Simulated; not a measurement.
Space group I4/mmm (No. 139). a = 3.955 Å, b = 3.955 Å, c = 11.924 Å, α = 90.00°, β = 90.00°, γ = 90.00°
```tsv
atom	site	symmetry	x	y	z
Sr	2a	4/mmm	0.0000	0.0000	0.0000
P	4e	4mm	0.5000	0.5000	0.1414
Rh	4d	-4m2	0.5000	0.0000	0.2500
```

Equation of state of this SrP$_{2}$Rh$_{2}$ structure (not necessarily the ground state), with shape and atoms relaxed at each volume where symmetry leaves them free. It has no gap at any of these volumes. The calculation used DFT PBE, scalar-relativistic, plane waves, PAW.

Plane waves to 420 eV, a k mesh through Γ of 12×12×12 on the computed 5-atom cell and Gaussian smearing (0.10 eV); no spin polarisation.

```tsv
V (Å³/atom)	E − E(largest V) (meV/atom)	P (GPa)
16.414	23.85	3.55
16.974	3.49	8.85
17.533	-21.90	5.69
18.093	-36.33	2.66
18.652	-40.82	0.00
19.212	-36.65	-2.28
19.771	-25.04	-4.21
20.518	0.00	-6.29
```

Question: Does one Birch–Murnaghan curve describe these points?

Answer: Not well: the fit leaves 1.88 meV/atom rms, which suggests a change of structure or state along the series.

Wall times with 5 atoms in the input, where recorded: PBE fixed-volume relaxation (7 runs), 93 s to 3.4 min each; PBE cell relaxation, 2.1 min. They ran on one thread (processor not recorded). This isn't a like-for-like benchmark. The program was a development build.
